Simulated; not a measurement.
A relaxed cell of MnGa4 is given with its symmetry left out. The cell was found from a structure generator's guess, not taken from experiment.

Theory: DFT PBE, scalar-relativistic, plane waves, PAW. Cutoff 420 eV, Γ-centred mesh, Gaussian smearing, collinear spin.

```
CELL_PARAMETERS angstrom
5.52288 0.00000 0.00000
-2.76144 4.78295 0.00000
0.00000 0.00000 4.91028
ATOMIC_POSITIONS crystal
Mn 0.00000 0.00000 0.00000
Ga 0.00000 0.00000 0.50000
Ga 0.50000 0.00000 0.50000
Ga 0.00000 0.50000 0.50000
Ga 0.50000 0.50000 0.50000
```

Energies over the elements count from the elements' standard structures at the same level, with no fitted energy shifts.

Question: What space group does it have?

Answer: P6/mmm (No. 191). Conventional cell: a = 5.523 Å, c = 4.910 Å. Mn has 2 Ga at 2.46 Å; around Ga on a site of symmetry 6/mmm lie 2 Mn at 2.46 Å and 6 Ga at 2.76 Å; Ga on a site of symmetry mmm has 6 Ga at 2.76 Å.

Question: How far does it lie from the elements in energy?

Answer: +0.57 eV/atom. It can't be a ground state, since the elements alone are lower.

Question: Is it a metal?

Answer: Yes, bands cross the Fermi level on the 12×12×8 mesh.

Question: Which magnetic moments does it keep?

Answer: 0.84 μB per atom net, the space between the atoms included; by site: Mn 3.9 μB.

The last run used collinear spin, a 12×12×8 mesh (in the run's order of axes) for its 5-atom cell and Gaussian smearing of 0.10 eV. The magnetic state reached may not be the lowest. A structure relaxed within its symmetry needn't be a true minimum. Another cell of MnGa4 relaxed alike, in Im-3m (a Materials Project cell), lies 0.74 eV/atom lower, so this cell isn't the stable form at this level.

Wall-clock times with 5 atoms in the input, where recorded: PBE single point, 4 s; PBE cell relaxation (3 runs), 32 to 88 s each. They ran on one thread of AMD EPYC 9R45 (Zen 5). Launch command: `dft run input.yaml --threads 1 --pin off --max-ram 2560MiB --backend cpu --events-out ev --progress --plain --runs-dir out`. This isn't a like-for-like benchmark. The hosts were shared, and the program was a development build.
